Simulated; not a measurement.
## From PBE to LC-wPBE in 7 crystals (computed)

Plane waves and PAW to 420 eV, scalar-relativistic (no spin–orbit coupling). Both gaps are read on the same mesh at the same geometry.

| compound | space group | volume (Å³/atom) | k-mesh |
| --- | --- | --- | --- |
| HgF | I4/mmm | 18.25 | 6×6×6 |
| MnS | P6_3mc | 22.01 | 4×4×2 |
| RbLaS2 | R-3m | 30.54 | 4×4×4 |
| Sb2Os | Pnnm | 21.24 | 2×2×4 |
| SnS | Cmcm | 24.86 | 4×4×4 |
| ThNF | R-3m | 15.90 | 4×4×4 |
| WN2 | P-6m2 | 9.58 | 6×6×4 |

PBE gaps: HgF 1.46 eV, MnS 1.10 eV, RbLaS2 2.65 eV, Sb2Os 0.34 eV, SnS 0.58 eV, ThNF 2.66 eV, WN2 1.28 eV.

Q: What does LC-wPBE give?

A: 
| compound | PBE gap (eV) | LC-wPBE gap (eV) | opening (eV) |
| --- | --- | --- | --- |
| HgF | 1.46 | 6.67 | +5.21 |
| MnS | 1.10 | 8.23 | +7.13 |
| RbLaS2 | 2.65 | 8.40 | +5.75 |
| Sb2Os | 0.34 | 5.08 | +4.74 |
| SnS | 0.58 | 4.78 | +4.20 |
| ThNF | 2.66 | 8.98 | +6.32 |
| WN2 | 1.28 | 5.30 | +4.02 |

The gap opens by 4.0 to 7.1 eV: a shift that differs too much between compounds to be replaced by one constant. The gaps are read on the meshes given, which may miss a band edge. Crystals without a gap in PBE, and runs in doubt, are left out.

Caveats: functionals with much or all of the long-range exchange (Hartree–Fock, LC-wPBE, CAM-B3LYP) overshoot the gaps of most solids, bar the widest; its cell was relaxed in this study, without a dispersion term (ThNF); not tested for a lower state (MnS); one pattern of opposed moments was run, and the real order may differ (MnS); the structure was taken from the Materials Project database, whose cells are computed, and wasn't matched to a measured crystal (ThNF, WN2).

Wall time of the runs: PBE single point (8 runs, 3 to 6 atoms), 0.69 to 7.2 s each on 4 to 8 threads; PBE fixed-volume relaxation (4 atoms), 31 s on 4 threads; LC-wPBE single point (7 runs, 3 to 6 atoms), 14 to 68 s each on 4 to 8 threads. They ran on various Arm Neoverse processors. Each time covers all that its run computed. The hosts were shared, so the times are rough. The program was a development build.
